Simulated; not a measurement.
Crystal: Ti2H2Pd.

```
CELL_PARAMETERS angstrom
-1.42950 1.42950 6.26640
1.42950 -1.42950 6.26640
1.42950 1.42950 -6.26640
ATOMIC_POSITIONS crystal
Pd 0.00000 0.00000 0.00000
Ti 0.34032 0.34032 0.00000
Ti 0.65968 0.65968 0.00000
H 0.81387 0.81387 0.00000
H 0.18613 0.18613 0.00000
```

The cell comes from a database or a generator and needn't be the stable form of this composition.

```yaml
Program: an electronic-structure code
Task: single point
Functional: PBE
Potentials_or_basis: built-in PAW
Cutoff: "420 eV (not typed: the program's choice for these potentials)"
k_mesh: 13 × 13 × 13
Occupations: fermi-dirac, width 0.05 eV
Spin: no spin polarisation
```

On this cell: pressure -0.9 GPa; largest force 0.031 eV/Å; band gap on the k mesh none (metal or under the smearing width).

The same run follows on a disturbed copy (atoms moved at random, drawn with an rms of 0.05 Å):

```
CELL_PARAMETERS angstrom
-1.42950 1.42950 6.26640
1.42950 -1.42950 6.26640
1.42950 1.42950 -6.26640
ATOMIC_POSITIONS crystal
Pd 0.01425 0.99401 0.00506
Ti 0.35024 0.34890 0.01680
Ti 0.66856 0.65143 0.00677
H 0.82735 0.81968 0.02056
H 0.18460 0.16446 0.98121
```

Question: What does the disturbed cell give?

Answer: The energy (extrapolated to zero smearing) moves by +4.0 meV/atom; pressure -0.8 GPa; largest force 0.370 eV/Å; band gap on the k mesh none (metal or under the smearing width).

Forces on the atoms (eV/Å):
```
Pd   0.072 -0.013 -0.213
Ti  -0.163  0.036 -0.201
Ti  -0.066 -0.082  0.355
H   -0.015 -0.042 -0.080
H    0.171  0.102  0.139
```

Stress tensor (GPa, compression positive):
```
-0.72  0.09  0.02
 0.09 -0.70 -0.09
 0.02 -0.09 -1.04
```

Of two timed runs behind this (PBE single point; inputs of 5 atoms), the shorter needed 4.3 s of wall time and the longer 39 s, on 2 threads of AMD EPYC 7B13 (Zen 3). Launch command: `dft run input.yaml --threads 2 --pin off --max-ram 5120MiB --backend cpu --events-out ev --progress --plain --runs-dir out`. The hosts were shared, and the program was a development build.
